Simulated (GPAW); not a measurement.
# TaSe2 (P-3m1) in GPAW: equation of state

Aim: energy against volume of TaSe2 in PBE, for its equilibrium volume and stiffness.

Everything below comes from runs of GPAW 26.7.0. Logs are shortened: lines on timing, memory, paths and dates and some standing lists are left out, and cuts for length are marked. The log counts tension as positive stress, the text compression.

## Step 1: The structure

The structure is trigonal, space group P-3m1 (No. 164). The conventional cell has a = 3.510 Å, b = 3.510 Å, c = 6.600 Å, α = 90.00°, β = 90.00°, γ = 120.00°. Ta (site symmetry -3m) is surrounded by 6 Se at 2.60 Å. Se (site symmetry 3m) has 3 Ta at 2.60 Å as nearest neighbours.

The cell is a database's computed one.

## Step 2: Equation of state, PBE

Contents of run.py:

```python
from ase.eos import EquationOfState
from ase.io import Trajectory, read
from ase.units import GPa
from gpaw import GPAW, PW

atoms = read('TaSe2.xyz')

traj = Trajectory('eos.traj', 'w')
volumes, energies = [], []
for x in [0.94, 0.96, 0.98, 1.0, 1.02, 1.04, 1.06]:
    a = atoms.copy()
    a.set_cell(atoms.cell * x**(1 / 3), scale_atoms=True)
    calc = GPAW(mode=PW(600),
                xc='PBE',
                kpts={'size': (9, 9, 4), 'gamma': True},
                occupations={'name': 'fermi-dirac', 'width': 0.05},
                nbands=25,
                convergence={'density': 1e-05, 'energy': 1e-05},
                maxiter=150,
                txt=f'eos-{x:.2f}.txt')
    a.calc = calc
    energies.append(a.get_potential_energy(force_consistent=True))
    volumes.append(a.get_volume())
    p = -a.get_stress()[:3].mean() / GPa
    calc.write(f'eos-{x:.2f}.gpw')
    traj.write(a)
    print(f'{x:.2f} {volumes[-1]:10.4f} A^3 {energies[-1]:14.6f} eV {p:9.3f} GPa', flush=True)

v0, e0, B = EquationOfState(volumes, energies, eos='birchmurnaghan').fit()
print(f'V0 = {v0:.4f} A^3, E0 = {e0:.6f} eV, B0 = {B / GPa:.2f} GPa')
```

Contents of TaSe2.xyz:

```xyz
3
Lattice="3.5098476785 0.0000000000 0.0000000000 -1.7549238393 3.0396172530 0.0000000000 0.0000000000 0.0000000000 6.5995988500" Properties=species:S:1:pos:R:3 pbc="T T T"
Ta     0.0000000000      0.0000000000      0.0000000000
Se    -0.0000000002      2.0264115021      1.6275090555
Se     1.7549238394      1.0132057509      4.9720897945
```

Potentials or basis: GPAW PAW data sets (gpaw-data 1.2.1), pw.

Run with:

```sh
$ OMP_NUM_THREADS=1 python run.py
```

Standard output:

```text
__  _  _
 | _ |_)|_||  |
 |__||  | ||/\| - 26.7.0

Input parameters:
  mode=PW(ecut=600.0),
  convergence={'density': 1e-05, 'energy': 1e-05},
  kpts=MonkhorstPack(size=(9, 9, 4), gamma=True),
  maxiter=150,
  nbands=25,
  occupations=Occupations(name='fermi-dirac', width=0.05),
  xc=XC(name='PBE')

Diagonalizing LCAO Hamiltonian
Converting LCAO to pw mode

            Se

         Se

       Ta

Atoms  # Å, Bohr magnetons
|   | symbol |         x |        y |        z |    initial magnetic moments |
|---|--------|-----------|----------|----------|-----------------------------|
| 0 |     Ta |  0.000000 | 0.000000 | 0.000000 | ( 0.0000,  0.0000,  0.0000) |
| 1 |     Se | -0.000000 | 1.985045 | 1.594285 | ( 0.0000,  0.0000,  0.0000) |
| 2 |     Se |  1.719099 | 0.992522 | 4.870590 | ( 0.0000,  0.0000,  0.0000) |

Unit cell  # Å
| periodic |         x |        y |        z |  lengths |     angles |
|----------|-----------|----------|----------|----------|------------|
|      yes |  3.438198 | 0.000000 | 0.000000 | 3.438198 |  90.000000 |
|      yes | -1.719099 | 2.977567 | 0.000000 | 3.438198 |  90.000000 |
|      yes |  0.000000 | 0.000000 | 6.464875 | 6.464875 | 120.000000 |

Number of symmetries: 12
Symmetry operations  # r_c * U_cc + t_c -> r_c
|    | kind |            matrix            |
|----|------|------------------------------|
|  0 |  σ   |  1, 1, 0,  0,-1, 0,  0, 0, 1 |
|  1 |  S6  |  1, 1, 0, -1, 0, 0,  0, 0,-1 |
|  2 |  E   |  1, 0, 0,  0, 1, 0,  0, 0, 1 |
|  3 |  C2  |  1, 0, 0, -1,-1, 0,  0, 0,-1 |
|  4 |  C2  |  0, 1, 0,  1, 0, 0,  0, 0,-1 |
|  5 |  C3  |  0, 1, 0, -1,-1, 0,  0, 0, 1 |
|  6 |  S6  |  0,-1, 0,  1, 1, 0,  0, 0,-1 |
|  7 |  σ   |  0,-1, 0, -1, 0, 0,  0, 0, 1 |
|  8 |  σ   | -1, 0, 0,  1, 1, 0,  0, 0, 1 |
|  9 |  i   | -1, 0, 0,  0,-1, 0,  0, 0,-1 |
| 10 |  C3  | -1,-1, 0,  1, 0, 0,  0, 0, 1 |
| 11 |  C2  | -1,-1, 0,  0, 1, 0,  0, 0,-1 |

BZ-sampling:
  Number of BZ points: 324
  Number of IBZ points: 43

  Monkhorst-Pack size: [9, 9, 4]
  Monkhorst-Pack shift: [0.0, 0.0, 0.125]

K-points  # in reciprocal-cell coordinates
|     |                                coordinates |     weight |
|-----|--------------------------------------------|------------|
|   0 | (  0.00000000,   0.00000000,   0.00000000) | 0.00308642 |
|   1 | (  0.00000000,   0.00000000,   0.25000000) | 0.00617284 |
|   2 | (  0.00000000,   0.00000000,   0.50000000) | 0.00308642 |
|   3 | (  0.11111111,   0.00000000,  -0.25000000) | 0.01851852 |
|   4 | (  0.11111111,   0.00000000,   0.00000000) | 0.01851852 |
|   5 | (  0.11111111,   0.00000000,   0.25000000) | 0.01851852 |
|   6 | (  0.11111111,   0.00000000,   0.50000000) | 0.01851852 |
|   7 | (  0.22222222,  -0.11111111,   0.00000000) | 0.01851852 |
|   8 | (  0.22222222,  -0.11111111,   0.25000000) | 0.03703704 |
|   9 | (  0.22222222,  -0.11111111,   0.50000000) | 0.01851852 |
| ... |                                            |            |
|  42 | (  0.44444444,   0.44444444,   0.50000000) | 0.01851852 |

Plane wave coefficients: 2228
Cutoff: 600.0 eV

Spin-components: 1 (collinear spins)
Bands:           25
Projectors:      16
Spin-degeneracy: 2
Datatype:        complex128

Density:
  Valence electrons: 25.0
  Components: 1
  Grid points: [20 20 40]
  Charge: 0.0  # |e|

Potential:
  Grid points: [20 20 40]

species:
  Ta:
    name:    Tantalum
    Z:       73.0
    valence: 13
    core:    60
    charge:  0.0  # [|e|]
    compensation charges:
      type: gauss
      rc: 0.42  # [Å]
      lmax: 2
    cutoffs:
      filter: 2.36  # [Å]
      core: 3.45  # [Å]
    projectors
    | kind |    occ | energy [eV] | rcut [Å] |
    |------|--------|-------------|----------|
    |   5s |  2.000 |     -72.790 |    1.365 |
    |   6s |  2.000 |      -5.429 |    1.365 |
    |   5p |  6.000 |     -39.427 |    1.349 |
    |   6p |  0.000 |      -1.396 |    1.349 |
    |   5d |  3.000 |      -3.603 |    1.307 |
    |    d |        |      23.609 |    1.307 |

    Using partial waves for Ta as LCAO basis

  Se:
    name:    Selenium
    Z:       34.0
    valence: 6
    core:    28
    charge:  0.0  # [|e|]
    compensation charges:
      type: gauss
      rc: 0.27  # [Å]
      lmax: 2
    cutoffs:
      filter: 1.77  # [Å]
      core: 2.67  # [Å]
    projectors
    | kind |    occ | energy [eV] | rcut [Å] |
    |------|--------|-------------|----------|
    |   4s |  2.000 |     -17.277 |    0.847 |
    |   4p |  4.000 |      -6.512 |    1.005 |
    |    s |        |       9.935 |    0.847 |
    |    p |        |      20.699 |    1.005 |
    |    d |        |       0.000 |    0.847 |

    Using partial waves for Se as LCAO basis

Reference energy: -556379.505662  # eV

eigensolver:
  PPCG
  Converge bands: occupied
  niter=2

density mixing:
  MSR1-Mixer
  Pratt-step length: 0.05
  Maximum mixing coefficient: 0.75
  Old densities: 10
  SVD Regularization: 0.005
  Good broyden scale: 1.0
  Trust region scale: 1.0
  Backstep threshold: 4.0
  History deletion threshold: 6.0
  Fourier metric: weight=20.0, sigma=0.015

occupation numbers:
  Fermi-Dirac:
    width: 0.0500  # eV

poisson solver:
  ecut: 4800.0  # eV

xc functional:
[... 9 lines left out ...]
|iter     | |      energy | eigst |  dens |
|---------|-|-------------|-------|-------|
|iter:   1| |  -19.361342 | +0.02 |       |
|iter:   2| |  -19.308755 | -2.32 | -1.19 |
|iter:   3| |  -19.128796 | -1.93 | -1.23 |
|iter:   4| |  -19.136489 | -2.56 | -1.66 |
|iter:   5| |  -19.100467 | -3.29 | -1.72 |
|iter:   6| |  -19.101023 | -4.05 | -2.26 |
|iter:   7| |  -19.101070 | -5.41 | -3.09 |
|iter:   8| |  -19.101065c| -6.75 | -3.75 |
|iter:   9| |  -19.101065c| -7.97c| -4.40 |
|iter:  10| |  -19.101065c| -8.73c| -5.24c|

Converged in 10 steps
Energy contributions relative to reference atoms: (reference = -556379.505662)

Energy contributions:
  Kinetic:          37.658106
  Coulomb:         -36.477158
  Zero:             -0.265689
  External:          0.000000
  Xc:              -20.008317
  Entropy:          -0.016015
  Spinorbit:         0.000000
  ----------------------------
  Free energy:     -19.109072
  Extrapolated:    -19.101065

dipole moment: (-6.164768, -10.677691, -23.183340)  # |e|*Ang

Fermi level: 7.843
Eigenvalues  # (at kpt = [0.000, 0.000, 0.000])
| band index |      eig [eV] | occ [0-2] |
|------------|---------------|-----------|
|          0 |       -60.662 |     2.000 |
|        ... |               |           |
|          5 |        -5.615 |     2.000 |
|          6 |         1.188 |     2.000 |
|          7 |         4.444 |     2.000 |
|          8 |         4.444 |     2.000 |
|          9 |         6.528 |     2.000 |
|         10 |         7.742 |     1.768 |
[... 8 lines left out ...]
|         19 |        17.139 |     0.000 |
|         20 |        17.139 |     0.000 |
|        ... |               |           |
|         24 |        21.471 |     0.000 |

No gap
No difference between direct/indirect transitions

Stress tensor  # eV/Ang^3
|         x |         y |         z |
|-----------|-----------|-----------|
| -0.048414 | -0.000000 |  0.000000 |
| -0.000000 | -0.048414 |  0.000000 |
|  0.000000 |  0.000000 | -0.067935 |

# Writing to eos-0.94.gpw (mode='')
```

eos-0.98.txt:

```text
SCF iterations
|iter     | |      energy | eigst |  dens |
|---------|-|-------------|-------|-------|
|iter:   1| |  -19.500316 | -0.03 |       |
|iter:   2| |  -19.433880 | -2.33 | -1.18 |
|iter:   3| |  -19.231375 | -1.95 | -1.22 |
|iter:   4| |  -19.216032 | -2.70 | -1.62 |
|iter:   5| |  -19.208960 | -3.57 | -1.91 |
[... 43 lines left out ...]
|         19 |        16.521 |     0.000 |
|         20 |        16.521 |     0.000 |
|        ... |               |           |
|         24 |        20.695 |     0.000 |

No gap
No difference between direct/indirect transitions

Stress tensor  # eV/Ang^3
|         x |         y |         z |
|-----------|-----------|-----------|
| -0.017614 | -0.000000 |  0.000000 |
| -0.000000 | -0.017614 | -0.000000 |
|  0.000000 | -0.000000 | -0.032615 |

# Writing to eos-0.98.gpw (mode='')
```

Run time: 3.3 min. Hardware: 1 thread of Intel Xeon 6975P-C (Granite Rapids), shared host; peak memory 0.33 GiB.

What came out:

```
Equilibrium volume                        : 23.80 Å³/atom
Bulk modulus at fixed shape and positions : 99 GPa
Pressure derivative of the bulk modulus   : 4.2
```

Energy against volume, from the lowest point:
```csv
volume (Å³/atom),energy (meV/atom)
22.061,44.47
22.531,22.71
23.000,8.52
23.469,1.18
23.939,0.00
24.408,4.40
24.878,13.81
```

Caveat: the cell was scaled at fixed shape and fractional positions, which overstates the stiffness of a crystal with free parameters, most of all of layers and chains; this functional lacks dispersion, which binds the layers, so the pressure and a relaxed spacing across them are unreliable.
